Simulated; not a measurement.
**GeP: course of a relaxation**

The calculation used DFT r2SCAN, scalar-relativistic, plane waves, PAW. Settings: 500 eV cutoff, 12×12×8 k-mesh, Gaussian smearing of 0.10 eV, no spin polarisation.

What was changed: biaxial strain in the a-b plane, c and atoms relaxed: -4.0 %.

Input:

```yaml
crystal:
  lattice:
    - [3.3946579253, 0.0, 0.0]
    - [0.0, 3.3946579253, 0.0]
    - [0.0, 0.0, 5.8523278324]
  atoms:
    - { symbol: Ge, position: [0.0, 0.0, 0.0058808276] }
    - { symbol: Ge, position: [0.5, 0.5, 0.5058808276] }
    - { symbol: P, position: [0.0, 0.0, 0.4211191724] }
    - { symbol: P, position: [0.5, 0.5, 0.9211191724] }
basis:
  ecutwfc: 500
kpoints:
  mp_grid: { grid: [12, 12, 8] }
hamiltonian:
  xc: r2scan
scf:
  occupations: { method: gaussian, width: 0.1 }
output:
  forces: true
  stress: true
  eigenvalues: true
relax:
  adjacent_minimum: "off"
  f_tol: 0.008
  max_steps: 40
  cell: { stress_tol: 0.05, fix: [a, b, gamma] }
```

F is the free energy. Steps run on the plane waves of an earlier cell, but the last one, and at times one on the way, on a freshly chosen basis, so a repeated geometry can differ a little in energy. The held parts of the cell keep their stress, so P needn't end at zero.

Steps:

```tsv
step	F − F(1) (eV)	largest force component (eV/Å)	V (Å³/atom)	P (GPa)
1	0.0000	0.345	16.860	7.81
2	-0.0213	0.140	16.624	9.18
3	-0.0236	0.021	16.590	9.51
4	-0.0236	0.001	16.594	9.46
5	-0.0233	0.001	16.594	9.46
```

Relaxed structure:

```yaml
crystal:
  lattice:
    - [3.39466, 0.00000, 0.00000]
    - [0.00000, 3.39466, 0.00000]
    - [0.00000, 0.00000, 5.75999]
  atoms:
    - { symbol: Ge, position: [0.00000, 0.00000, 0.00771] }
    - { symbol: Ge, position: [0.50000, 0.50000, 0.50771] }
    - { symbol: P, position: [0.00000, 0.00000, 0.41929] }
    - { symbol: P, position: [0.50000, 0.50000, 0.91929] }
```

The structure is tetragonal, space group I4mm (No. 107). The conventional cell has a = 3.395 Å, b = 3.395 Å, c = 5.760 Å, α = 90.00°, β = 90.00°, γ = 90.00°. Around Ge (site symmetry 4mm) lie 5 P at 2.37 to 2.45 Å. P (site symmetry 4mm) is surrounded by 5 Ge at 2.37 to 2.45 Å.

The run converged. The run took of the order of 100 core-seconds.